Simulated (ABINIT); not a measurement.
# CdO2 (P-3m1) in ABINIT: relaxation of cell and atoms with r2SCAN

Aim: the relaxation of cell and atoms of CdO2 with r2SCAN.

Program: ABINIT 10.8.3 (patched build). These are calculated values, not measurements. Logs are shortened: lines on timing, memory, paths and dates and some standing lists are left out, and cuts for length are marked. The log counts tension as positive stress, the text compression.

## (1) The crystal as given

The structure is trigonal, space group P-3m1 (No. 164). The conventional cell has a = 3.476 Å, b = 3.476 Å, c = 4.148 Å, α = 90.00°, β = 90.00°, γ = 120.00°. Cd (site symmetry -3m) has 6 O at 2.25 Å as nearest neighbours. Around O (site symmetry 3m) lie 3 Cd at 2.25 Å.

The cell comes from a database or a generator and needn't be the stable form of this composition.

## (2) Relaxation of cell and atoms, r2SCAN

File run.abi:

```
# Pseudopotentials
pp_dirpath "./"
pseudos "Cd.GGA_PBE-JTH.xml, O.GGA_PBE-JTH.xml"

# Structure
acell 3.4762295762 3.4762295761 4.148076 Angstrom
rprim
     1.0000000000     0.0000000000     0.0000000000
    -0.5000000000     0.8660254038     0.0000000000
     0.0000000000     0.0000000000     1.0000000000
ntypat 2
znucl 48 8
natom 3
typat 1 2 2
xred
     0.0000000000     0.0000000000     0.0000000000
     0.3333333333     0.6666666667     0.2442190000
     0.6666666667     0.3333333333     0.7557810000
chkprim 0
chksymtnons 0
tolsym 1.0e-6

# Plane-wave basis
ecut 28.0
pawecutdg 50.0

# k points
kptopt 1
ngkpt 8 8 6
nshiftk 1
shiftk 0.0 0.0 0.0

# Exchange and correlation
ixc -497498
usekden 1
pawxcdev 0

# Bands and occupations
nband 16
occopt 3
tsmear 0.05 eV

# SCF cycle
nstep 100
tolvrs 1.0e-7

# Output
iomode 3
prtwf 0
prtden 0
prteig 0
prtebands 0
enunit 1

# Relaxation
ionmov 22
ntime 60
tolmxf 0.0002
optcell 2
dilatmx 1.08
ecutsm 0.5
```

Potentials or basis: JTH PAW PBE v2.0.

Run with:

```bash
$ mpirun --bind-to none -np 4 abinit run.abi > log 2>&1
```

run.abo:

```text
.Version 10.8.3 of ABINIT
 Symmetries : space group P-3 m 1 (#164); Bravais hP (primitive hexag.)
================================================================================
 Values of the parameters that define the memory need of the present run
     intxc =       0    ionmov =      22      iscf =      17    lmnmax =      18
     lnmax =       6     mgfft =      45  mpssoang =       3    mqgrid =    3001
     natom =       3  nloc_mem =       2    nspden =       1   nspinor =       1
    nsppol =       1      nsym =      12    n1xccc =       1    ntypat =       2
    occopt =       3   xclevel =       2
       mpw =        2648          nfft =       58320          nkpt =          50
Pmy_natom=         1
 PAW method is used; the additional fine FFT grid is defined by:
   mgfftf=        54    nfftf =    124416
================================================================================
================================================================================

--------------------------------------------------------------------------------
------------- Echo of variables that govern the present computation ------------
--------------------------------------------------------------------------------
 -outvars: echo values of preprocessed input variables --------
            acell      6.5691218498E+00  6.5691218496E+00  7.8387275895E+00 Bohr
              amu      1.12411000E+02  1.59994000E+01
          chkprim           0
      chksymtnons           0
          dilatmx      1.08000000E+00
             ecut      2.80000000E+01 Hartree
           ecutsm      5.00000000E-01 Hartree
           enunit           1
           ionmov          22
              ixc     -497498
         kptrlatt        8    0    0      0    8    0      0    0    6
          kptrlen      4.70323655E+01
            natom           3
            nband          16
            ngfft          36      36      45
          ngfftdg          48      48      54
             nkpt          50
            nstep         100
             nsym          12
            ntime          60
           ntypat           2
           occopt           3
          optcell           2
        pawecutdg      5.00000000E+01 Hartree
         pawxcdev           0
           prtden           0
        prtebands           0
           prteig           0
          prtkden           1
            prtwf           0
            rprim      1.0000000000E+00  0.0000000000E+00  0.0000000000E+00
                      -5.0000000000E-01  8.6602540380E-01  0.0000000000E+00
                       0.0000000000E+00  0.0000000000E+00  1.0000000000E+00
          spgroup         164
           tolmxf      2.00000000E-04
           tolsym      1.00000000E-06
           tolvrs      1.00000000E-07
           tsmear      1.83746611E-03 Hartree
            typat      1  2  2
          usekden           1
           useylm           1
           xangst      0.0000000000E+00  0.0000000000E+00  0.0000000000E+00
                       3.3332838657E-11  2.0070020816E+00  1.0130389726E+00
                       1.7381147881E+00  1.0035010408E+00  3.1350370274E+00
            xcart      0.0000000000E+00  0.0000000000E+00  0.0000000000E+00
                       6.2989936061E-11  3.7926842683E+00  1.9143662132E+00
                       3.2845609249E+00  1.8963421341E+00  5.9243613763E+00
             xred      0.0000000000E+00  0.0000000000E+00  0.0000000000E+00
                       3.3333333333E-01  6.6666666667E-01  2.4421900000E-01
                       6.6666666667E-01  3.3333333333E-01  7.5578100000E-01
            znucl       48.00000    8.00000

================================================================================

 chkinp: Checking input parameters for consistency.

================================================================================
== DATASET  1 ==================================================================

--- !DatasetInfo
iteration_state: {dtset: 1, }
dimensions: {natom: 3, nkpt: 50, mband: 16, nsppol: 1, nspinor: 1, nspden: 1, mpw: 2648, }
cutoff_energies: {ecut:  28.0, pawecutdg:  50.0, }
electrons: {nelect:   2.40000000E+01, charge:   0.00000000E+00, occopt:   3.00000000E+00, tsmear:   1.83746611E-03, }
meta: {optdriver: 0, ionmov: 22, optcell: 2, iscf: 17, paral_kgb: 0, }
...

 Real(R)+Recip(G) space primitive vectors, cartesian coordinates (Bohr,Bohr^-1):
 R(1)=  6.5691218  0.0000000  0.0000000  G(1)=  0.1522273  0.0878885  0.0000000
[... 23 lines left out ...]

- pspini: atom type   2  psp file is ./O.GGA_PBE-JTH.xml
 Pseudopotential format is: paw10
 basis_size (lnmax)=  4 (lmn_size=  8), orbitals=   0   0   1   1
 Spheres core radius: rc_sph= 1.41465230
 Shapefunction is SIN type: shapef(r)=[sin(pi*r/rshp)/(pi*r/rshp)]**2
 Radius for shape functions =  1.20231231
 Compensation charge density is not taken into account in XC energy/potential

   8.40425719E+02                                ecore*ucvol(ha*bohr**3)
--------------------------------------------------------------------------------

================================================================================

=== [ionmov=22] Limited-memory Broyden-Fletcher-Goldfarb-Shanno method
================================================================================

--- Iteration: ( 1/60) Internal Cycle: (1/1)
--------------------------------------------------------------------------------

---SELF-CONSISTENT-FIELD CONVERGENCE--------------------------------------------
[... 1030 lines left out ...]
 Difference of energy with previous step (new-old):
           Absolute (Ha)=-6.53321E-07
           Relative     =-1.07987E-08

 At Broyd/MD step   9, gradients are converged :
  max grad (force/stress) = 2.9151E-05 < tolmxf= 2.0000E-04 ha/bohr (free atoms)

================================================================================

 ----iterations are completed or convergence reached----

 Mean square residual over all n,k,spin=   16.333E-11; max=  18.210E-09
 reduced coordinates (array xred) for    3 atoms
       0.000000000000     -0.000000000000      0.000000000000
       0.333333333333      0.666666666667      0.278776803620
       0.666666666667      0.333333333333      0.721223196380
 rms dE/dt=  3.3248E-05; max dE/dt=  7.0530E-05; dE/dt below (all hartree)
    1       0.000000000000      0.000000000000      0.000000000000
    2       0.000000000000     -0.000000000000      0.000070529566
    3       0.000000000000     -0.000000000000     -0.000070529566

 cartesian coordinates (angstrom) at end:
    1      0.00000000000000    -0.00000000000000     0.00000000000000
    2      0.00000000003238     1.94951387789155     1.00608359236464
    3      1.68832854331882     0.97475693894577     2.60283787922063

 cartesian forces (hartree/bohr) at end:
    1      0.00000000000000    -0.00000000000000     0.00000000000000
    2     -0.00000000000000    -0.00000000000000    -0.00001034177094
    3     -0.00000000000000     0.00000000000000     0.00001034177094
 frms,max,avg= 4.8751576E-06 1.0341771E-05   0.000E+00  0.000E+00  0.000E+00 h/b

 cartesian forces (eV/Angstrom) at end:
    1      0.00000000000000    -0.00000000000000     0.00000000000000
    2     -0.00000000000000    -0.00000000000000    -0.00053179524346
    3     -0.00000000000000     0.00000000000000     0.00053179524346
 frms,max,avg= 2.5069068E-04 5.3179524E-04   0.000E+00  0.000E+00  0.000E+00 e/A
 length scales=  6.380957114790  6.380957114692  6.819873191204 bohr
              =  3.376657086605  3.376657086554  3.608921471585 angstroms
 Fermi (or HOMO) energy (eV) =   3.88622   Average Vxc (eV)= -11.39468
 Eigenvalues (   eV  ) for nkpt=  50  k points:
 kpt#   1, nband= 16, wtk=  0.00260, kpt=  0.0000  0.0000  0.0000 (reduced coord)
 -15.29409  -13.03926   -4.04780   -4.04780   -3.79745   -2.82510   -2.82510    1.35658
   2.71892    2.71892    3.41191    3.41191    3.86658    7.92996   13.20162   13.67650
 prteigrs : prtvol=0 or 1, do not print more k-points.

--- !EnergyTerms
iteration_state     : {dtset: 1, itime: 9, icycle: 1, }
comment             : Components of total free energy in Hartree
kinetic             :  2.77633283643351E+01
hartree             :  1.53372280921711E+01
xc                  : -8.79318898941504E+00
Ewald energy        : -6.63340705309264E+01
psp_core            :  3.49478732375874E+00
local_psp           : -5.42851273703945E+01
PAW spherical_terms :  2.23179546234827E+01
internal            : -6.04990884869881E+01
'-kT*entropy'       : -8.38033029579318E-04
total_energy        : -6.04999265200177E+01
total_energy_eV     : -1.64628686838967E+03
...

--- !EnergyTermsDC
iteration_state     : {dtset: 1, itime: 9, icycle: 1, }
comment             : '"Double-counting" decomposition of free energy'
band_energy         : -2.58828231589890E+00
Ewald energy        : -6.63340705309264E+01
psp_core            :  3.49478732375874E+00
xc_dc               : -1.24037175032209E+01
PAW spherical_terms :  1.73321589119176E+01
internal            : -6.04991241143698E+01
'-kT*entropy'       : -8.38033029579318E-04
total_energy_dc     : -6.04999621473994E+01
total_energy_dc_eV  : -1.64628783786012E+03
...

--- !EnergyTermsWithPAWCore
iteration_state     : {dtset: 1, itime: 9, icycle: 1, }
comment             : 'Components of total free energy, including PAW core contributions'
Total energy        : -5.74563002172416E+03
Total energy DC     : -5.74563005735154E+03
Total energy (eV)   : -1.56346557747640E+05
Total energy DC (eV): -1.56346558717111E+05
...

 rms coord change=  1.6291E-02   atom, delta coord (reduced):
     1        0.000000000000     -0.000000000000      0.000000000000
     2        0.000000000000      0.000000000000      0.034557803620
     3        0.000000000000      0.000000000000     -0.034557803620

 Cartesian components of stress tensor (hartree/bohr^3)
  sigma(1 1)=  1.82406541E-07  sigma(3 2)=  0.00000000E+00
  sigma(2 2)=  1.82406855E-07  sigma(3 1)=  0.00000000E+00
  sigma(3 3)=  2.91510951E-07  sigma(2 1)= -2.41366951E-13

-Cartesian components of stress tensor (GPa)         [Pressure= -6.4366E-03 GPa]
- sigma(1 1)=  5.36658573E-03  sigma(3 2)=  0.00000000E+00
- sigma(2 2)=  5.36659496E-03  sigma(3 1)=  0.00000000E+00
- sigma(3 3)=  8.57654830E-03  sigma(2 1)= -7.10126087E-09

== END DATASET(S) ==============================================================
================================================================================

 -outvars: echo values of variables after computation  --------
            acell      6.3809571148E+00  6.3809571147E+00  6.8198731912E+00 Bohr
           etotal     -6.0499962147E+01
            fcart      4.9231163452E-29 -2.8423625473E-29  5.6468863150E-22
                      -1.4066046701E-29 -1.6242071698E-29 -1.0341770940E-05
                      -3.5165116752E-29  4.4665697171E-29  1.0341770940E-05
            rprim      1.0000000000E+00  0.0000000000E+00  0.0000000000E+00
                      -4.9999999999E-01  8.6602540379E-01  0.0000000000E+00
                       0.0000000000E+00  0.0000000000E+00  1.0000000000E+00
           strten      1.8240654145E-07  1.8240685530E-07  2.9151095146E-07
                       0.0000000000E+00  0.0000000000E+00 -2.4136695098E-13
           xangst      1.8478811047E-26 -1.1864918330E-26  4.2475078771E-18
                       3.2378419493E-11  1.9495138779E+00  1.0060835924E+00
                       1.6883285433E+00  9.7475693895E-01  2.6028378792E+00
             xred      3.4438194217E-27 -4.0573938165E-27  1.1769466059E-18
                       3.3333333333E-01  6.6666666667E-01  2.7877680362E-01
                       6.6666666667E-01  3.3333333333E-01  7.2122319638E-01
 Calculation completed.
```

Wall time 8.5 min (4 MPI ranks of Arm Neoverse V2, shared host); peak memory 0.68 GiB.

Results:

- Free energy: -1646.2878 eV
- Relaxed volume: 11.88 Å³/atom
- Relaxed cell: a = 3.377 Å, b = 3.377 Å, c = 3.609 Å, α = 90.00°, β = 90.00°, γ = 120.00°
- Space group after relaxing (to 0.05 Å): P-3m1 (No. 164)
- Energy gained by relaxing: 93.1 meV/atom
- Ionic steps: 9
- Pressure after relaxing: 0.0 GPa
- Band gap on the k mesh: none (metal or under the smearing width)
- Valence electrons inside the program's atomic spheres: Cd 10.50; O 4.42

Step by step:
| step | energy change (eV) | largest force (eV/Å) | pressure (GPa) | volume (Å³) |
| --- | --- | --- | --- | --- |
| 1 | 0.0000 | 0.2612 | -9.85 | 43.41 |
| 2 | -0.0717 | 0.0952 | -7.60 | 42.12 |
| 3 | -0.1852 | 0.3950 | 2.19 | 37.38 |
| 4 | -0.2177 | 0.2573 | 1.44 | 36.87 |
| 5 | -0.2458 | 0.4063 | 1.62 | 34.76 |
| 6 | -0.2714 | 0.1007 | -1.69 | 36.34 |
| 7 | -0.2775 | 0.0152 | -0.26 | 35.86 |
| 8 | -0.2792 | 0.0064 | 0.08 | 35.60 |
| 9 | -0.2792 | 0.0005 | -0.01 | 35.64 |

Final structure:
```xyz
3
Lattice="3.3767 0.0000 0.0000 -1.6883 2.9243 0.0000 0.0000 0.0000 3.6089" Properties=species:S:1:pos:R:3 pbc="T T T"
Cd    0.0000    0.0000    0.0000
O     0.0000    1.9495    1.0061
O     1.6883    0.9748    2.6028
```

Caveat: the volume moved by over 15 %; totals of a meta-GGA on PAW files have another zero than those of a GGA; the PAW data sets were made with another functional, which shifts forces and pressure a little.

## (3) For comparison

An earlier run on the cell as given: functional PBE; potentials or basis JTH PAW PBE v2.0; cutoff 626 eV; k mesh 9 × 9 × 7; occupations fermi-dirac, width 0.05 eV; no spin polarisation.

* Pressure: -5.7 GPa
* Largest force: 0.101 eV/Å
* Band gap on the k mesh: none (metal or under the smearing width)
* Valence electrons inside the program's atomic spheres: Cd 10.41; O 4.37
